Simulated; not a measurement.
# WSeS: a series of runs

One slab, WSeS, is run at these levels: LDA, r2SCAN; tasks: relaxation of cell and atoms.

Program: an electronic-structure code. These are calculated values, not measurements. Logs are shortened: lines on timing, memory, paths and dates and some standing lists are left out, and cuts for length are marked.

## Step 1: Starting point

The cell holds a slab with vacuum, 6 atoms: a = 3.248 Å, b = 3.248 Å, c = 22.773 Å, α = 90.00°, β = 90.00°, γ = 120.00°.

## Step 2: Relaxation of cell and atoms, LDA

input.yaml reads:

```yaml
crystal:
  lattice:
    - [3.2478306547, 0.0, 0.0]
    - [-1.6239153274, 2.8127038542, 0.0]
    - [0.0, 0.0, 22.77338267]
  atoms:
    - { symbol: W, position: [0.3333333333, 0.6666666667, 0.4513228] }
    - { symbol: W, position: [0.0, 0.0, 0.15054715] }
    - { symbol: Se, position: [0.0, 0.0, 0.37720394] }
    - { symbol: Se, position: [0.0, 0.0, 0.52538137] }
    - { symbol: S, position: [0.3333333333, 0.6666666667, 0.21810246] }
    - { symbol: S, position: [0.3333333333, 0.6666666667, 0.08304627] }
hamiltonian:
  xc: lda
  pseudopotentials: { kind: paw }
kpoints:
  mp_grid: { grid: [9, 9, 2] }
scf:
  occupations: { method: fermi_dirac, width: 0.05 }
output:
  forces: true
  stress: true
  eigenvalues: true
relax:
  f_tol: 0.01
  max_steps: 40
  cell: { stress_tol: 0.05 }
```

Potentials or basis: built-in PAW.

The run is started by

```console
dft run input.yaml --threads 2 --pin off --max-ram 5632MiB --backend cpu --events-out ev --progress --plain --runs-dir out
```

Standard output:

```text
Warning: RAYON_NUM_THREADS=2 ignored (pool sized by the plan → 2); use --threads N
Engine: dft, x86_64-unknown-linux-gnu
Pseudopotentials: kind: paw
Pseudopotential: W, paw, valence charge 14, recommended cutoff 420 eV (normal), W.paw
Pseudopotential: Se, paw, valence charge 16, recommended cutoff 420 eV (normal), Se.paw
Pseudopotential: S, paw, valence charge 6, recommended cutoff 420 eV (normal), S.paw
Functional definition: SPW92
  exchange = slater_x
  correlation = pw_c
Crystal: 6 atoms, lattice volume = 208.039 Å³
Basis set: ecut = 420 eV, 4157 PW (Γ)
Bands: 44, of which v1, the nominal top of the filled ones, is band 36 counted from 1 (35 counted from 0)
Symmetry: 6 space group operations
Space group: P3m1 (ITA 156), of the structure as read, at distance tolerance 5.9e-5 Å
k-points: 24 of 162 (time reversal used)
Non-local potential: W, projectors of the file, l = 0: 3, l = 1: 2, l = 2: 2, l = 3: 1
Non-local potential: Se, projectors of the file, l = 0: 2, l = 1: 2, l = 2: 3, l = 3: 1
Non-local potential: S, projectors of the file, l = 0: 2, l = 1: 2, l = 2: 2
PAW form: soft (Blöchl's): semilocal exchange-correlation on the pseudo side does not see the compensation charge
PAW frozen core: W, regenerated for the run's functional, and the local potential with it (the file was generated under x = pbe(κ = 0.804, μ = 0.2195149727645171), c = pbe(β = 0.06672455060314922))
PAW frozen core: Se, regenerated for the run's functional, and the local potential with it (the file was generated under x = pbe(κ = 0.804, μ = 0.2195149727645171), c = pbe(β = 0.06672455060314922))
PAW frozen core: S, regenerated for the run's functional, and the local potential with it (the file was generated under x = pbe(κ = 0.804, μ = 0.2195149727645171), c = pbe(β = 0.06672455060314922))
PAW one-centre angular grid: W, 590 points (default); XC on 64 Gauss nodes
PAW one-centre angular grid: Se, 590 points (default); XC on 64 Gauss nodes
PAW one-centre angular grid: S, 110 points (default); XC on 64 Gauss nodes
Initial density: superposition of atomic densities (neutral atoms: chi_scale 0, normalization atom), corrected by the library's trained network
Initial wavefunctions: pseudopotential atomic-orbital guess
Functional: x = slater, c = lda
SCF iter   1: F=—  HF=-32769.582073 eV  |F-HF|=—  |Δ(HF+E_count)|=         —  Δρ=6.68e-3  dr2=1.72e-1  ethr=1.77e-3  ⟨swp⟩=9.0  Hψ=4687  notcnv=0
preconditioner: auto → Resta (q_TF=auto, 2.286 Å⁻¹)  ε∞=4.4  [insulator: Δε(μ)=0.778 eV  Ē_g=8.391 eV  σ=0.050 eV  W_gap=1.00  n_scr=34 (ndim 8)  ℏωp=15.4 eV  f_vac=0.434  D(μ)=0.00/eV (n_scr^D=0)  ε∞_Penn≈4.4  vacuum switching on, ρ_ref=5.1e-3 e/Å³]
SCF iter   2: F=—  HF=-32769.563681 eV  |F-HF|=—  |Δ(HF+E_count)|=   1.84e-2  Δρ=3.27e-3  dr2=2.39e-2  ethr=2.39e-4  ⟨swp⟩=3.0  Hψ=1873  notcnv=0  defer=44
SCF iter   3: F=—  HF=-32769.561320 eV  |F-HF|=—  |Δ(HF+E_count)|=   2.36e-3  Δρ=1.78e-3  dr2=3.28e-3  ethr=3.32e-5  ⟨swp⟩=2.0  Hψ=1355  notcnv=0  defer=44
SCF iter   4: F=—  HF=-32769.561882 eV  |F-HF|=—  |Δ(HF+E_count)|=   5.62e-4  Δρ=4.90e-4  dr2=1.82e-3  ethr=4.55e-6  ⟨swp⟩=2.2  Hψ=1448  notcnv=0  defer=44
SCF iter   5: F=—  HF=-32769.561728 eV  |F-HF|=—  |Δ(HF+E_count)|=   1.54e-4  Δρ=1.30e-4  dr2=6.70e-5  ethr=2.52e-6  ⟨swp⟩=2.0  Hψ=1214  notcnv=0  defer=44
SCF iter   6: F=—  HF=-32769.561647 eV  |F-HF|=—  |Δ(HF+E_count)|=   8.16e-5  Δρ=7.41e-5  dr2=4.95e-5  ethr=9.31e-8  ⟨swp⟩=2.5  Hψ=1744  notcnv=0  defer=44
SCF iter   7: F=—  HF=-32769.561642 eV  |F-HF|=—  |Δ(HF+E_count)|=   4.50e-6  Δρ=3.81e-5  dr2=4.98e-6  ethr=6.88e-8  ⟨swp⟩=2.0  Hψ=1230  notcnv=0  defer=44
SCF iter   8: F=—  HF=-32769.561641 eV  |F-HF|=—  |Δ(HF+E_count)|=   9.49e-7  Δρ=1.42e-5  dr2=1.33e-6  ethr=6.91e-9  ⟨swp⟩=2.4  Hψ=1544  notcnv=0  defer=44
SCF iter   9: F=—  HF=-32769.561641 eV  |F-HF|=—  |Δ(HF+E_count)|=   3.90e-8  Δρ=4.56e-6  dr2=1.01e-7  ethr=1.39e-10  ⟨swp⟩=11.3  Hψ=5384  notcnv=0
SCF iter  10: F=-32769.561641 eV  HF=-32769.561641 eV  |F-HF|=3.54e-9  |Δ(HF+E_count)|=   1.18e-8  Δρ=1.21e-6  dr2=7.73e-9  ethr=1.39e-10  ⟨swp⟩=4.7  Hψ=3722  notcnv=0
SCF 1 converged in 10 iterations: F = -32769.561641 eV  dr2 = 7.73e-9
relax step   1: F+E_penalty+E_count = -32769.56164141 eV  Δ(F+E_penalty+E_count) = +0.000e0 eV  max|allowed force component| = 3.977e-1 eV/Å  Δτ_max = 0.0000 Å  P = -3.109 GPa  Ω = 208.039 Å³  (10 SCF iters, dr2 threshold 1.00e-7 eV, accepted)
Crystal: 6 atoms, lattice volume = 187.676 Å³
Basis set: ecut = 420 eV, 3651 PW (Γ)
Initial density: handed on by an earlier stage of this run
[... 93 lines left out ...]
preconditioner: auto → Resta (q_TF=auto, 2.316 Å⁻¹)  ε∞=4.4  [insulator: Δε(μ)=1.060 eV  Ē_g=8.704 eV  σ=0.050 eV  W_gap=1.00  n_scr=34 (ndim 8)  ℏωp=16.1 eV  f_vac=0.427  D(μ)=0.00/eV (n_scr^D=0)  ε∞_Penn≈4.4  vacuum switching on, ρ_ref=5.5e-3 e/Å³]
SCF iter   2: F=—  HF=-32769.694964 eV  |F-HF|=—  |Δ(HF+E_count)|=   7.28e-6  Δρ=6.65e-5  dr2=1.19e-5  ethr=6.85e-8  ⟨swp⟩=2.0  Hψ=1265  notcnv=0
SCF iter   3: F=—  HF=-32769.694962 eV  |F-HF|=—  |Δ(HF+E_count)|=   1.60e-6  Δρ=4.03e-5  dr2=2.58e-6  ethr=1.65e-8  ⟨swp⟩=2.0  Hψ=1245  notcnv=0
SCF iter   4: F=—  HF=-32769.694962 eV  |F-HF|=—  |Δ(HF+E_count)|=   3.45e-7  Δρ=1.77e-5  dr2=9.49e-7  ethr=3.59e-9  ⟨swp⟩=2.1  Hψ=1377  notcnv=0
SCF iter   5: F=-32769.694962 eV  HF=-32769.694962 eV  |F-HF|=1.34e-8  |Δ(HF+E_count)|=   1.59e-7  Δρ=4.13e-6  dr2=3.72e-8  ethr=1.49e-10  ⟨swp⟩=5.5  Hψ=4999  notcnv=0
SCF 8 converged in 5 iterations: F = -32769.694962 eV  dr2 = 3.72e-8
relax step   8: F+E_penalty+E_count = -32769.69496156 eV  Δ(F+E_penalty+E_count) = -7.381e-5 eV  max|allowed force component| = 8.771e-4 eV/Å  Δτ_max = 0.0032 Å  P = -0.001 GPa  Ω = 192.354 Å³  energy of the carried Pulay correction = +1.724e-3 eV  (5 SCF iters, dr2 threshold 1.07e-7 eV, accepted)
Initial wavefunctions: pseudopotential atomic-orbital guess (no wavefunctions were taken with the density)
iter 1 solved again at ethr=1.73e-7 eV; its pass at ethr=3.10e-3 eV (dr2=1.25e-4 eV) is discarded
SCF iter   1: F=—  HF=-32769.693454 eV  |F-HF|=—  |Δ(HF+E_count)|=         —  Δρ=7.25e-5  dr2=1.39e-6  ethr=1.73e-7  ⟨swp⟩=4.5  Hψ=8242  notcnv=0
preconditioner: auto → Resta (q_TF=auto, 2.316 Å⁻¹)  ε∞=4.4  [insulator: Δε(μ)=1.061 eV  Ē_g=8.704 eV  σ=0.050 eV  W_gap=1.00  n_scr=34 (ndim 8)  ℏωp=16.1 eV  f_vac=0.427  D(μ)=0.00/eV (n_scr^D=0)  ε∞_Penn≈4.4  vacuum switching on, ρ_ref=5.5e-3 e/Å³]
SCF iter   2: F=—  HF=-32769.693345 eV  |F-HF|=—  |Δ(HF+E_count)|=   1.08e-4  Δρ=3.83e-5  dr2=4.73e-7  ethr=1.93e-9  ⟨swp⟩=2.6  Hψ=1933  notcnv=0
SCF iter   3: F=—  HF=-32769.693346 eV  |F-HF|=—  |Δ(HF+E_count)|=   6.62e-8  Δρ=1.10e-5  dr2=1.07e-7  ethr=6.57e-10  ⟨swp⟩=2.0  Hψ=1592  notcnv=0
SCF iter   4: F=—  HF=-32769.693346 eV  |F-HF|=—  |Δ(HF+E_count)|=   7.89e-9  Δρ=3.06e-6  dr2=3.18e-8  ethr=1.49e-10  ⟨swp⟩=2.8  Hψ=1899  notcnv=0
SCF iter   5: F=—  HF=-32769.693346 eV  |F-HF|=—  |Δ(HF+E_count)|=   3.78e-9  Δρ=6.19e-7  dr2=8.91e-10  ethr=4.42e-11  ⟨swp⟩=2.1  Hψ=1262  notcnv=0
SCF iter   6: F=—  HF=-32769.693346 eV  |F-HF|=—  |Δ(HF+E_count)|=  9.46e-11  Δρ=2.30e-7  dr2=8.13e-10  ethr=1.24e-12  ⟨swp⟩=2.7  Hψ=1677  notcnv=0
SCF iter   7: F=-32769.693346 eV  HF=-32769.693346 eV  |F-HF|=2.91e-11  |Δ(HF+E_count)|=  7.28e-12  Δρ=9.24e-8  dr2=4.38e-11  ethr=1.00e-12  ⟨swp⟩=6.0  Hψ=4862  notcnv=0
SCF 9 converged in 7 iterations: F = -32769.693346 eV  dr2 = 4.38e-11
relax step   9: F+E_penalty+E_count = -32769.69334552 eV  Δ(F+E_penalty+E_count) = +1.616e-3 eV  max|allowed force component| = 5.636e-4 eV/Å  Δτ_max = 0.0000 Å  P = -0.003 GPa  Ω = 192.354 Å³  stress off target by 3.81e-3 GPa  SCF on the basis re-selected at this cell (its energy is not comparable with the rows above)  (7 SCF iters)
basis re-selected at this cell: Δ(F+E_penalty+E_count) = +1.616e-3 eV, ΔP = -0.002 GPa vs the last step (what re-selecting the basis moved, of the pressure what is left beyond the Pulay correction that the steps carried, after the strain that the cell walked since its last selection, with what the two solves' SCF thresholds leave and, on support functions, any second-order correction that the steps lacked; it is no measure of the basis error at this ecutwfc). The dense FFT grid was sized anew with the basis: this SCF ran on 24×24×150 points, the steps before it on 24×24×160, so part of this shift can come from that change (see relax.cell in the input reference). This SCF's stress stands 3.81e-3 GPa from its target on what of the cell is left free (relax.cell.stress_tol is 5.00e-2 GPa) and its largest allowed force component is 5.64e-4 eV/Å (relax.f_tol is 1.00e-2 eV/Å): within both
SCF converged after 7 iterations
Free energy (F): -32769.693346 eV
Harris-Foulkes:  -32769.693346 eV  (|F-HF|=2.91e-11)
Internal energy: -32769.693344 eV  (E = F + TS)
E sigma→0 (E₀):  -32769.693345 eV
Entropy (-TS):   -0.000002 eV (-0.000 meV/atom)
Fermi energy:    5.409746 eV
--- Per-component energies (eV) ---
  E_band       = -1564.904198
  E_kinetic    = 1363.394821
  E_local      = -53311.940224  (includes V_loc(G=0)·N_el)
  E_nonlocal   = -1105.681560
  E_hartree    = 26095.317011
  E_xc         = -934.006688
  E_vxc        = -855.781372  (∫ρ·V_xc dr)
  E_paw        = -21411.464603  (= ΣΔE_a)
  E_vpaw       = 154.471282  (= ΣTr[D̂ρ^β])
  E_aug_tail   = -0.001345  (compensation charges beyond the density's cutoff)
  E_ewald      = 16529.381818
  E_core_change = 5.307425  (= ΣΔE_core)
  E_smearing   = -0.000002  (= −TS)
  E_closure    = 0.000000  (closes the sum)
  Σ components = -32769.693346   (vs F -32769.693346, Δ=0.00e0)
--- Forces (eV/Å), atoms counted from 1 ---
  atom   1  W      0.00000000     0.00000000     0.00014974
  atom   2  W     -0.00000000    -0.00000000     0.00037471
  atom   3  Se     0.00000000    -0.00000000    -0.00050886
  atom   4  Se    -0.00000000    -0.00000000    -0.00018995
  atom   5  S      0.00000000     0.00000000     0.00000035
  atom   6  S      0.00000000     0.00000000     0.00050246
  max |Σ_I F_I| component: 3.28e-4 eV/Å
--- Stress (GPa, compression-positive) ---
       -0.002372      -0.000000      -0.000000
       -0.000000      -0.002372      -0.000000
       -0.000000      -0.000000      -0.003806
  P = ⅓ Tr σ = -0.0029 GPa (-0.029 kbar)
--- Band table (eV; the first three rows and the last of 24) ---
  k-point 0: bands = ["-69.6374", "-68.8861", "-42.7842", "-42.7842", "-42.7764", "-42.7764", "-42.7581", "-42.7581", "-42.7481", "-42.7462", "-42.7462", "-42.7344", "-33.9183", "-33.7676", "-33.7676", "-33.2480", "-32.9969", "-32.9969", "-10.5707", "-10.3115", "-9.0895", "-8.7282", "-2.3146", "-1.5637", "1.2369", "1.2369", "1.6852", "2.5148", "2.5148", "2.6798", "2.6798", "2.9270", "3.9177", "3.9177", "4.0514", "4.8499", "7.1232", "7.1232", "7.3752", "7.3752", "8.2013", "8.2013", "8.3480", "8.3480"]
  k-point 1: bands = ["-69.6374", "-68.8861", "-42.7842", "-42.7842", "-42.7764", "-42.7764", "-42.7581", "-42.7581", "-42.7481", "-42.7462", "-42.7462", "-42.7344", "-33.9184", "-33.7676", "-33.7676", "-33.2480", "-32.9969", "-32.9969", "-10.5707", "-10.3116", "-9.0895", "-8.7282", "-2.3146", "-1.5637", "1.2369", "1.2369", "1.6852", "2.5148", "2.5148", "2.6798", "2.6798", "2.9270", "3.9177", "3.9177", "4.0514", "4.8499", "7.1232", "7.1232", "7.3752", "7.3752", "8.2013", "8.2013", "8.3480", "8.3480"]
  k-point 2: bands = ["-69.6354", "-68.8841", "-42.7842", "-42.7834", "-42.7765", "-42.7757", "-42.7584", "-42.7582", "-42.7477", "-42.7465", "-42.7463", "-42.7340", "-33.9110", "-33.8081", "-33.7770", "-33.2398", "-33.0368", "-33.0061", "-10.3660", "-10.1021", "-8.9805", "-8.6567", "-2.0754", "-1.3067", "0.7493", "1.2973", "1.4382", "2.1006", "2.1248", "2.2130", "2.8890", "3.0219", "3.5793", "3.8269", "4.0468", "4.5884", "6.9844", "7.0298", "7.1854", "7.4960", "7.5816", "7.8258", "8.0867", "8.5215"]
  k-point 23: bands = ["-69.6184", "-68.8672", "-42.7813", "-42.7801", "-42.7733", "-42.7724", "-42.7604", "-42.7596", "-42.7485", "-42.7478", "-42.7446", "-42.7308", "-34.0215", "-33.9853", "-33.8474", "-33.2455", "-33.2111", "-33.1682", "-8.0834", "-7.9280", "-7.6360", "-7.6021", "-1.6113", "-1.1764", "-0.8609", "-0.6891", "-0.2882", "0.2822", "0.3196", "0.8303", "1.2905", "1.3137", "2.0658", "2.3702", "4.1915", "4.8725", "5.9330", "6.9175", "7.2081", "7.9223", "8.2952", "8.5860", "9.7208", "10.1998"]
--- Relaxed structure (8 steps of the walk, 7 accepted, 1 SCFs on fresh bases) ---
  F+E_penalty+E_count = -32769.69334552 eV   max|allowed force component| = 5.636e-4 eV/Å   (the final SCF, on the basis selected at the relaxed cell)
  cell:  # Å, volume = 192.3537 Å³
    - [3.1850806256375503, 2.8309687413480337e-11, 5.6301195133581825e-34]
    - [-1.5925403128432924, 2.7583607348895973, 6.936593292925555e-34]
    - [3.9477694431760165e-33, 7.895538886352033e-33, 21.894203881211574]
  atoms:
    - { symbol: W, position: [0.3333333333333333, 0.6666666666666666, 0.44341415463724776] }
    - { symbol: W, position: [-4.231712050489343e-34, -3.700743415524894e-17, 0.15845204083181066] }
    - { symbol: Se, position: [-9.777715492853196e-34, -3.700743415524894e-17, 0.3661163510254073] }
    - { symbol: Se, position: [-1.3902462483708945e-33, -3.700743415524894e-17, 0.5205631968452654] }
    - { symbol: S, position: [0.3333333333333333, 0.6666666666666666, 0.22887677143990007] }
    - { symbol: S, position: [0.3333333333333333, 0.6666666666666666, 0.08818147522036868] }
```

Wall time 98 s (2 threads of AMD EPYC 7R43 (Zen 3), shared host); peak memory 0.6 GiB.

What came out:

```yaml
Free_energy: -32769.6933 eV
Relaxed_volume: 32.06 Å³/atom
Relaxed_cell: a = 3.185 Å, b = 3.185 Å, c = 21.894 Å, α = 90.00°, β = 90.00°, γ = 120.00°
Space_group_after_relaxing_to_0.05_Å: P3m1 (No. 156)
Energy_gained_by_relaxing: 22.0 meV/atom
Ionic_steps: 8
Band_gap_on_the_k_mesh: 1.06 eV, direct
```

The path:
```tsv
step	energy change (eV)	largest force (eV/Å)	volume (Å³)
1	0.0000	0.3979	208.04
2	-0.1079	0.1620	198.58
3	-0.1272	0.0590	194.62
4	-0.1296	0.0511	194.07
5	-0.1331	0.0134	192.71
6	-0.1332	0.0413	192.31
7	-0.1333	0.0010	192.35
8	-0.1317	0.0005	192.35
```

Final structure:
```xyz
6
Lattice="3.1851 0.0000 0.0000 -1.5925 2.7584 0.0000 0.0000 0.0000 21.8942" Properties=species:S:1:pos:R:3 pbc="T T T"
W     0.0000    1.8389    9.7082
W     0.0000    0.0000    3.4692
Se    0.0000    0.0000    8.0158
Se    0.0000    0.0000   11.3973
S     0.0000    1.8389    5.0111
S     0.0000    1.8389    1.9307
```

Levels at points of the mesh, in eV from the valence-band top:
```
            k point  band 34  band 35  band 36  band 37  band 38  band 39
 (0.00, 0.00, 0.00)    -0.95    -0.82    -0.02     2.25     2.25     2.50
(0.00, 0.00, -0.50)    -0.95    -0.82    -0.02     2.25     2.25     2.50
```

Caveat: odd divisions of the mesh miss points on the zone boundary, where band edges often lie, so the gap on the mesh can be too wide; the plane-wave basis is chosen anew once the cell has moved, so the energies of steps on either side of that aren't comparable; spin-orbit coupling is left out, which moves the levels of the heavy elements; the PAW data sets come from PBE, with cores solved anew for the run's functional, which leaves a small shift of forces and pressure; without dispersion, layers of such crystals drift apart on relaxing, which shifts levels and gaps; volumes and pressures include the vacuum.

## Step 3: Relaxation of cell and atoms, r2SCAN

input.yaml: that of step 2 with these lines changed.

```diff
@@ -13,3 +13,3 @@
 hamiltonian:
-  xc: lda
+  xc: r2scan
   pseudopotentials: { kind: paw }
```

Potentials or basis: built-in PAW.

The run is started by

```console
dft run input.yaml --threads 2 --pin off --max-ram 5632MiB --backend cpu --events-out ev --progress --plain --runs-dir out
```

Run time: 2.4 min. Hardware: 2 threads of AMD EPYC 7R43 (Zen 3), shared host; peak memory 0.95 GiB.

It converged, with:

- Free energy: -33566.9177 eV
- Relaxed volume: 34.50 Å³/atom
- Relaxed cell: a = 3.245 Å, b = 3.245 Å, c = 22.696 Å, α = 90.00°, β = 90.00°, γ = 120.00°
- Space group after relaxing (to 0.05 Å): P3m1 (No. 156)
- Energy gained by relaxing: 0.3 meV/atom
- Ionic steps: 5
- Band gap on the k mesh: 0.90 eV, direct

Step by step:
| step | energy change (eV) | largest force (eV/Å) | volume (Å³) |
| --- | --- | --- | --- |
| 1 | 0.0000 | 0.0279 | 208.04 |
| 2 | -0.0014 | 0.0449 | 206.22 |
| 3 | -0.0019 | 0.0177 | 207.01 |
| 4 | -0.0020 | 0.0011 | 207.00 |
| 5 | -0.0018 | 0.0011 | 207.00 |

Final structure:
```
CELL_PARAMETERS angstrom
3.24519 0.00000 0.00000
-1.62260 2.81042 0.00000
0.00000 0.00000 22.69649
ATOMIC_POSITIONS crystal
W 0.33333 0.66667 0.44830
W 0.00000 0.00000 0.15357
Se 0.00000 0.00000 0.37396
Se 0.00000 0.00000 0.52258
S 0.33333 0.66667 0.22138
S 0.33333 0.66667 0.08581
```

Levels at points of the mesh, in eV from the valence-band top:
```tsv
k point	band 34	band 35	band 36	band 37	band 38	band 39
(0.00, 0.00, 0.00)	-1.17	-0.66	-0.19	2.21	2.21	2.44
(0.00, 0.00, -0.50)	-1.17	-0.66	-0.19	2.21	2.21	2.44
```

Caveat: odd divisions of the mesh miss points on the zone boundary, where band edges often lie, so the gap on the mesh can be too wide; the plane-wave basis is chosen anew once the cell has moved, so the energies of steps on either side of that aren't comparable; spin-orbit coupling is left out, which moves the levels of the heavy elements; the PAW data sets come from PBE, with cores solved anew for the run's functional, which leaves a small shift of forces and pressure; without dispersion, layers of such crystals drift apart on relaxing, which shifts levels and gaps; volumes and pressures include the vacuum.
